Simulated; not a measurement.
NbIr3: what the smearing entropy tells about the Fermi level

Level of theory: DFT PBE, scalar-relativistic, plane waves, PAW.

```
Nb Ir
1.0
     3.89000    0.00000    0.00000
     0.00000    3.89000    0.00000
     0.00000    0.00000    3.89000
Nb Ir
1 3
Direct
  0.00000 0.00000 0.00000
  0.00000 0.50000 0.50000
  0.50000 0.00000 0.50000
  0.50000 0.50000 0.00000
```

| Quantity | Value |
| --- | --- |
| plane-wave cutoff | 420 eV |
| Γ-centred k-mesh | 12×12×12 |
| spin treatment | unpolarised |

The same metal under several smearings of width σ, on one mesh. F is the free energy, TS the smearing's entropy term for the cell of 4 atoms, and E = F + TS. Gaussian occupations are ½ erfc[(ε − μ)/σ], and N counts both spins. Spin–orbit coupling is left out, which shifts the bands of heavy elements.

```
       rule  σ (eV) F − F(narrowest) (meV/atom) TS (meV/cell)
Fermi–Dirac    0.02                       -0.277          2.028
Fermi–Dirac    0.05                       -1.524         11.790
Fermi–Dirac     0.1                       -6.128         51.003
   Gaussian    0.01                        0.000          0.135
   Gaussian    0.02                       -0.044          0.415
   Gaussian     0.1                       -0.949          7.078
```

Problem. For a density of states N (both spins) that is flat over the smeared range, TS = Nσ²/2 (Gaussian) and (π²/3)Nσ² (Fermi–Dirac). What N does each run give?

Solution.
```
       rule  σ (eV) N (states/eV a cell)
Fermi–Dirac    0.02                  1.54
Fermi–Dirac    0.05                  1.43
Fermi–Dirac     0.1                  1.55
   Gaussian    0.01                  2.69
   Gaussian    0.02                  2.08
   Gaussian     0.1                  1.42
```

Equal entropy needs σ_Gauss = π√(2/3) σ_FD = 2.57 σ_FD, so a Fermi–Dirac width acts like a Gaussian one 2.57 times as large. At moderate widths N lies between 1.42 and 1.55, nearly constant, so the density of states is smooth near the Fermi level and the mesh resolves it. At the narrowest widths only the few mesh levels within σ of μ count, so N can scatter there.

Problem. To second order F = E0 − TS/2 and E = E0 + TS/2. How well does E0 = (E + F)/2 undo the smearing?

Solution.
| rule | σ (eV) | F − E0(narrowest) (meV/atom) | (E + F)/2 − E0(narrowest) (meV/atom) |
| --- | --- | --- | --- |
| Fermi–Dirac | 0.02 | -0.29 | -0.04 |
| Fermi–Dirac | 0.05 | -1.54 | -0.07 |
| Fermi–Dirac | 0.1 | -6.14 | 0.23 |
| Gaussian | 0.01 | -0.02 | 0.00 |
| Gaussian | 0.02 | -0.06 | -0.01 |
| Gaussian | 0.1 | -0.97 | -0.08 |

At Fermi–Dirac 0.1 eV the free energy is off by -6.14 meV/atom and the mean by 0.23. What remains is of order σ⁴ plus the mesh error of the narrowest run, which is no exact reference. Forces and stress are derivatives of F, not of E0, so they keep the σ² error.

Cost: 6 timed runs behind this (PBE single point; inputs of 4 atoms) took 3.9 to 5 s of wall time each (median 4 s), on 2 threads (processor not recorded). The program was a development build.
